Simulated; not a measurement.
# SbAs (R3m): settings compared

The runs below take SbAs through single point, relaxation of cell and atoms, with PBE, BLYP+D3(BJ).

Program: an electronic-structure code. These are calculated values, not measurements. Logs are shortened: lines on timing, memory, paths and dates and some standing lists are left out, and cuts for length are marked.

### 1 Starting point

The structure is trigonal, space group R3m (No. 160). The conventional cell has a = 4.065 Å, b = 4.065 Å, c = 11.150 Å, α = 90.00°, β = 90.00°, γ = 120.00°. Sb (site symmetry 3m) has 3 As at 2.73 Å as nearest neighbours. Around As (site symmetry 3m) lie 3 Sb at 2.73 Å.

The cell is a database's computed one.

### 2 Single point, PBE

Contents of input.yaml:

```yaml
crystal:
  lattice:
    - [2.0327141219, 1.1735880455, 3.7165943]
    - [-2.0327141219, 1.1735880455, 3.7165943]
    - [0.0, -2.3471760909, 3.7165943]
  atoms:
    - { symbol: Sb, position: [0.77090159, 0.77090159, 0.77090159] }
    - { symbol: As, position: [0.22910041, 0.22910041, 0.22910041] }
kpoints:
  mp_grid: { grid: [8, 8, 8] }
scf:
  occupations: { method: gaussian, width: 0.015 }
hamiltonian:
  xc: pbe
  pseudopotentials: { kind: all_electron, lapw: { basis_error: 0.001 } }
output:
  forces: true
  stress: true
  eigenvalues: true
```

Potentials or basis: all-electron LAPW, scalar-relativistic.

Command:

```bash
$ dft run input.yaml --threads 1 --pin off --max-ram 3072MiB --backend cpu --events-out ev --progress --plain --runs-dir out
```

The program printed:

```text
Warning: RAYON_NUM_THREADS=1 ignored (pool sized by the plan → 1); use --threads N
LAPW: plane waves up to 8.115 Å⁻¹, error target 1.0e-3 eV per atom; small_component_spin mean_spin; As in spheres of 1.323 Å, 23 of its electrons in bands, Dirac shells []; Sb in spheres of 1.406 Å, 23 of its electrons in bands, Dirac shells [] (how accurate: hamiltonian.pseudopotentials.lapw.basis_error, Limitations)
Engine: dft, aarch64-unknown-linux-gnu
Pseudopotentials: kind: all_electron
Pseudopotential: Sb, LAPW, valence charge 23, lapw/all_electron/scalar/gaussian/Sb, Koelling and Harmon's equation, gaussian nucleus
Pseudopotential: As, LAPW, valence charge 23, lapw/all_electron/scalar/gaussian/As, Koelling and Harmon's equation, gaussian nucleus
Functional definition: PBE
  parameter kappa = 0.804
  parameter beta = 0.06672455060314922
  exchange = pbe_x(kappa = kappa, mu = beta*pi^2/3)
  correlation = pbe_c(beta = beta)
Crystal: 2 atoms, lattice volume = 53.197 Å³
Basis set: ecut = 250.90821545393848 eV, 483 PW (Γ), exchange–correlation at level 2
Bands: 28, of which v1, the nominal top of the filled ones, is band 23 counted from 1 (22 counted from 0)
Symmetry: 6 space group operations
Space group: R3m (ITA 160), of the structure as read, at distance tolerance 3.8e-5 Å
k-points: 65 of 512 (time reversal used)
Non-local potential: Sb, projectors of the file, none
Non-local potential: As, projectors of the file, none
Initial density: superposition of atomic densities (chi_scale 0.1, normalization cell, long waves kept (reshape's long-wave potential 0.00 eV rms))
Initial wavefunctions: plane waves of lowest kinetic energy (no species holds an atomic orbital)
Functional: x = pbe(κ = 0.804, μ = 0.2195149727645171), c = pbe(β = 0.06672455060314922)
iter 1 solved again at ethr=6.64e-4 eV; its pass at ethr=1.00e-1 eV (dr2=3.05e-1 eV) is discarded
SCF iter   1: F=—  HF=-237892.202252 eV  |F-HF|=—  |Δ(HF+E_count)|=         —  Δρ=1.93e-2  dr2=3.06e-1  ethr=6.64e-4  ⟨swp⟩=2.3  Hψ=11584  notcnv=0
preconditioner: auto → LDOS  [insulator: Δε(μ)=0.118 eV  Ē_g=10.189 eV  σ=0.015 eV  W_gap=0.50  n_scr=14 (ndim 8)  ℏωp=16.1 eV  f_vac=0.020  D(μ)=0.88/eV (n_scr^D=2)  ε∞_Penn≈3.5  β→1.0]
iter 2 solved again at ethr=6.14e-5 eV; its pass at ethr=6.64e-4 eV (dr2=2.82e-2 eV) is discarded
SCF iter   2: F=—  HF=-237892.153051 eV  |F-HF|=—  |Δ(HF+E_count)|=   4.92e-2  Δρ=5.31e-3  dr2=2.83e-2  ethr=6.14e-5  ⟨swp⟩=2.0  Hψ=9597  notcnv=0
SCF iter   3: F=—  HF=-237892.145907 eV  |F-HF|=—  |Δ(HF+E_count)|=   7.14e-3  Δρ=2.74e-3  dr2=8.96e-3  ethr=6.14e-5  ⟨swp⟩=3.0  Hψ=5965  notcnv=0
SCF iter   4: F=—  HF=-237892.142359 eV  |F-HF|=—  |Δ(HF+E_count)|=         —  Δρ=1.11e-3  dr2=1.41e-3  ethr=1.95e-5  ⟨swp⟩=2.0  Hψ=5572  notcnv=0
the basis was enlarged: its passes take 172.4 KiB over the memory plan, 1 of 1 planned eigensolver slots
SCF iter   5: F=—  HF=-237892.141898 eV  |F-HF|=—  |Δ(HF+E_count)|=   4.61e-4  Δρ=2.79e-4  dr2=8.54e-5  ethr=3.06e-6  ⟨swp⟩=2.0  Hψ=5254  notcnv=0
SCF iter   6: F=—  HF=-237892.141869 eV  |F-HF|=—  |Δ(HF+E_count)|=   2.94e-5  Δρ=4.77e-5  dr2=1.64e-6  ethr=1.86e-7  ⟨swp⟩=2.0  Hψ=5254  notcnv=0
SCF iter   7: F=—  HF=-237892.141869 eV  |F-HF|=—  |Δ(HF+E_count)|=   8.64e-9  Δρ=1.67e-5  dr2=1.75e-7  ethr=3.56e-9  ⟨swp⟩=2.9  Hψ=5364  notcnv=0
SCF iter   8: F=-237892.141869 eV  HF=-237892.141869 eV  |F-HF|=7.99e-8  |Δ(HF+E_count)|=   2.00e-7  Δρ=4.28e-6  dr2=1.48e-8  ethr=3.81e-10  ⟨swp⟩=3.0  Hψ=5574  notcnv=0
SCF 1 converged in 8 iterations: F = -237892.141869 eV  dr2 = 1.48e-8
SCF converged after 8 iterations
Free energy (F): -237892.141869 eV
Harris-Foulkes:  -237892.141869 eV  (|F-HF|=7.99e-8)
Internal energy: -237892.141770 eV  (E = F + TS)
E sigma→0 (E₀):  -237892.141820 eV
Entropy (-TS):   -0.000099 eV (-0.050 meV/atom)
Fermi energy:    11.779320 eV
--- Per-component energies (eV) ---
  E_band       = -2194.654386
  E_kinetic    = 248768.822124
  E_xc         = -6925.287576
  E_electrostatic = -479735.676319  (all electrons and nuclei)
  E_smearing   = -0.000099  (= −TS)
  E_closure    = 0.000000  (closes the sum)
  E_atoms      = -237883.323395  (free atoms, spherical and without spin; not in F)
  Σ components = -237892.141869   (vs F -237892.141869, Δ=0.00e0)
  Basis errors (estimates in eV, not in F): energy 4.3e-4 per atom: plane waves 3.8e-4 (2.2e-4 summed), levels above the bands 0.0e0, relativity 4.5e-8, radial functions 4.2e-5, core shells 1.3e-8; eigenvalues (radial functions only) 1.1e-6; not estimated: angular momenta, meshes, grids; target (lapw.basis_error) 1.0e-3; muffin-tin radii As 1.323 Å, Sb 1.406 Å
--- Forces (eV/Å), atoms counted from 1 ---
  atom   1  Sb     0.00000000    -0.00000000    -0.16115726
  atom   2  As     0.00000000     0.00000000     0.16112578
  max |Σ_I F_I| component: 3.15e-5 eV/Å
--- Stress (GPa, compression-positive) ---
        1.373450      -0.000000       0.000000
       -0.000000       1.373450      -0.000000
        0.000000      -0.000000       0.711816
  P = ⅓ Tr σ = 1.1529 GPa (11.529 kbar)
--- Band table (eV; the first three rows and the last of 65) ---
  k-point 0: bands = ["-173.8738", "-132.9616", "-117.2506", "-117.2506", "-117.2357", "-85.9401", "-85.9401", "-85.9133", "-24.2884", "-24.2884", "-24.2755", "-24.2755", "-24.2692", "-17.7583", "-17.7583", "-17.7293", "-17.7293", "-17.7229", "-1.9160", "6.1394", "9.4149", "9.8585", "9.8585", "13.5525", "14.5169", "14.5169", "17.7637", "17.7637"]
  k-point 1: bands = ["-173.8738", "-132.9616", "-117.2506", "-117.2506", "-117.2357", "-85.9401", "-85.9401", "-85.9133", "-24.2883", "-24.2882", "-24.2755", "-24.2755", "-24.2691", "-17.7587", "-17.7571", "-17.7298", "-17.7297", "-17.7220", "-1.7371", "5.5414", "9.4526", "9.7653", "9.9175", "13.6261", "14.0923", "14.2462", "16.9515", "17.4860"]
  k-point 2: bands = ["-173.8738", "-132.9616", "-117.2506", "-117.2506", "-117.2357", "-85.9401", "-85.9401", "-85.9133", "-24.2882", "-24.2878", "-24.2755", "-24.2755", "-24.2689", "-17.7595", "-17.7541", "-17.7310", "-17.7306", "-17.7199", "-1.2117", "4.1991", "9.3262", "9.5710", "10.3259", "12.9029", "13.3872", "13.5801", "17.1531", "17.7802"]
  k-point 64: bands = ["-173.8738", "-132.9616", "-117.2506", "-117.2506", "-117.2357", "-85.9401", "-85.9401", "-85.9133", "-24.2883", "-24.2883", "-24.2751", "-24.2751", "-24.2690", "-17.7595", "-17.7595", "-17.7276", "-17.7276", "-17.7213", "-0.7054", "2.4864", "10.1820", "10.1820", "11.0700", "12.3642", "12.3642", "13.1712", "18.8775", "21.2287"]
```

Wall time 33 s (1 thread of Arm Neoverse V1, shared host); peak memory 0.37 GiB.

Results:

| Quantity | Value |
| --- | --- |
| Free energy | -237892.1419 eV |
| Pressure | 1.2 GPa |
| Largest force | 0.161 eV/Å |
| Band gap on the k mesh | none (metal or under the smearing width) |

Forces in eV/Å, atoms in the order of the input:
```
Sb   0.000  0.000 -0.161
As   0.000  0.000  0.161
```

Stress tensor (GPa, compression positive):
```
1.37 0.00 0.00
0.00 1.37 0.00
0.00 0.00 0.71
```

Levels at points of the mesh, in eV from the Fermi level:
```tsv
k point	band 20	band 21	band 22	band 23	band 24	band 25	band 26	band 27
(0.00, 0.00, 0.00)	-5.64	-2.36	-1.92	-1.92	1.77	2.74	2.74	5.98
(0.00, 0.00, -0.50)	-9.95	-2.45	-2.43	-0.56	-0.31	0.36	0.99	7.74
(0.00, -0.50, -0.50)	-8.67	-5.55	-3.91	-3.77	1.51	4.88	5.82	6.53
(-0.50, -0.50, -0.50)	-9.29	-1.60	-1.60	-0.71	0.58	0.58	1.39	7.10
```

### 3 Single point, PBE

Changes to input.yaml since step 2:

```diff
@@ -11,3 +11,3 @@
 scf:
-  occupations: { method: gaussian, width: 0.015 }
+  occupations: { method: gaussian, width: 0.02 }
 hamiltonian:
```

Potentials or basis: all-electron LAPW, scalar-relativistic.

Command:

```bash
$ dft run input.yaml --threads 1 --pin off --max-ram 3072MiB --backend cpu --events-out ev --progress --plain --runs-dir out
```

Run time: 30 s. Hardware: 1 thread of Arm Neoverse V1, shared host; peak memory 0.36 GiB.

The run converged. Its results:

| Item | Value |
| --- | --- |
| Free energy | -237892.1419 eV |
| Pressure | 1.2 GPa |
| Largest force | 0.161 eV/Å |
| Band gap on the k mesh | none (metal or under the smearing width) |

Forces in eV/Å, atoms in the order of the input:
```
Sb   0.000  0.000 -0.161
As   0.000  0.000  0.161
```

Stress tensor (GPa, compression positive):
```
1.37 0.00 0.00
0.00 1.37 0.00
0.00 0.00 0.71
```

Levels at points of the mesh, in eV from the Fermi level:
```csv
k point,band 21,band 22,band 23,band 24,band 25,band 26
"(0.00, 0.00, 0.00)",-2.36,-1.92,-1.92,1.77,2.74,2.74
"(0.00, 0.00, -0.50)",-2.45,-2.43,-0.56,-0.31,0.36,0.99
"(0.00, -0.50, -0.50)",-5.55,-3.91,-3.77,1.51,4.88,5.82
"(-0.50, -0.50, -0.50)",-1.60,-1.60,-0.71,0.58,0.58,1.39
```

### 4 Relaxation of cell and atoms, BLYP+D3(BJ)

Changes to input.yaml since step 3:

```diff
@@ -11,5 +11,6 @@
 scf:
-  occupations: { method: gaussian, width: 0.02 }
+  occupations: { method: fermi_dirac, width: 0.05 }
 hamiltonian:
-  xc: pbe
+  xc: blyp
+  dispersion: d3bj
   pseudopotentials: { kind: all_electron, lapw: { basis_error: 0.001 } }
@@ -18,2 +19,5 @@
   stress: true
-  eigenvalues: true
+relax:
+  f_tol: 0.02
+  max_steps: 60
+  cell: {}
```

Command:

```bash
$ dft run input.yaml --threads 1 --pin off --max-ram 3072MiB --backend cpu --events-out ev --progress --plain --runs-dir out
```

It took 1.8 min on 1 thread of Arm Neoverse V1, shared host; peak memory 0.39 GiB.

It converged, with:

```
Free energy                            : -237921.4185 eV
Relaxed volume                         : 25.65 Å³/atom
Relaxed cell                           : a = 4.277 Å, b = 4.277 Å, c = 4.277 Å, α = 56.85°, β = 56.85°, γ = 56.85°
Space group after relaxing (to 0.05 Å) : R3m (No. 160)
Energy gained by relaxing              : 7.2 meV/atom
Ionic steps                            : 5
Pressure after relaxing                : 0.0 GPa
Largest force after relaxing           : 0.014 eV/Å
```

Forces in eV/Å, atoms in the order of the input:
```
Sb   0.000  0.000 -0.014
As   0.000  0.000  0.014
```

The path:
```csv
step,energy change (eV),largest force (eV/Å),volume (Å³)
1,0.0000,0.1642,53.20
2,-0.0023,0.2131,50.29
3,-0.0137,0.0382,51.32
4,-0.0144,0.0136,51.31
5,-0.0144,0.0136,51.31
```

Final structure:
```
CELL_PARAMETERS angstrom
2.03591 1.17543 3.57341
-2.03591 1.17543 3.57341
0.00000 -2.35087 3.57341
ATOMIC_POSITIONS crystal
Sb 0.76790 0.76790 0.76790
As 0.23210 0.23210 0.23210
```

Spin-orbit coupling is left out, which matters for the levels of Sb.

### 5 Summary

| task | level | cell | cutoff (eV) | smearing | gap on the mesh (eV) | pressure (GPa) | largest force (eV/Å) |
| --- | --- | --- | --- | --- | --- | --- | --- |
| single point | PBE | as given | 251 | gaussian 0.015 eV | none | 1.2 | 0.16 |
| single point | PBE | as given | 251 | gaussian 0.02 eV | none | 1.2 | 0.16 |
| relaxation of cell and atoms | BLYP+D3(BJ) | relaxed | - | fermi-dirac 0.05 eV | - | 0.0 | 0.01 |

Alike in all rows: potentials or basis all-electron LAPW, scalar-relativistic; no spin polarisation; k mesh 8 × 8 × 8; basis error allowed 0.001 eV/atom.

Compare energies only between runs with the same functional and basis.
